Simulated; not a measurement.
Runs of the program on KCl (Sylvite). Symmetry: Fm-3m, No. 225, cubic system. The conventional cell has a = 6.293 Å, b = 6.293 Å, c = 6.293 Å, α = 90.00°, β = 90.00°, γ = 90.00°. K (site symmetry m-3m) has 6 Cl at 3.15 Å as nearest neighbours. Cl (site symmetry m-3m) is surrounded by 6 K at 3.15 Å.

| task | level | potentials or basis | k mesh | cutoff (eV) | basis error allowed | gap on the mesh (eV) | pressure (GPa) |
| --- | --- | --- | --- | --- | --- | --- | --- |
| single point | HSE06 | all-electron PAW datasets made for the crystal | 6 × 6 × 6 | 250 | - | (a) | 0.4 |
| single point | PBE0 | all-electron PAW datasets made for the crystal | 6 × 6 × 6 | 250 | - | 7.24 | 0.4 |
| band structure | r2SCAN | all-electron LAPW, scalar-relativistic | 7 × 7 × 7 | 139 | 0.001 eV/atom | 5.83 | 0.0 |
| band structure | LDA | all-electron LAPW, scalar-relativistic | 7 × 7 × 7 | 139 | 0.001 eV/atom | 4.74 | (c) |
| band structure | PBEsol | all-electron LAPW, scalar-relativistic | 7 × 7 × 7 | 140 | 0.001 eV/atom | (b) | -0.4 |

Alike in all rows: no spin polarisation; cell as given; smearing fermi-dirac 0.05 eV.

**Question.** Estimate the missing entries.

**Answer.** (a) 6.50; (b) 5.03; (c) -2.0.

The runs don't all hold the same shells in valence.

Runs at the PBE level aren't shown here.

Wall time of the runs with 2 atoms in the input: LDA band structure, 8.6 s; PBEsol band structure, 12 s; r2SCAN band structure, 13 s; PBE0 single point, 63 s; HSE06 single point, 99 s. They ran on one thread of AMD EPYC 7R43 (Zen 3) or Intel Xeon Platinum 8375C (Ice Lake). This isn't a like-for-like benchmark. The hosts were shared, so the times are rough. The program was a development build.
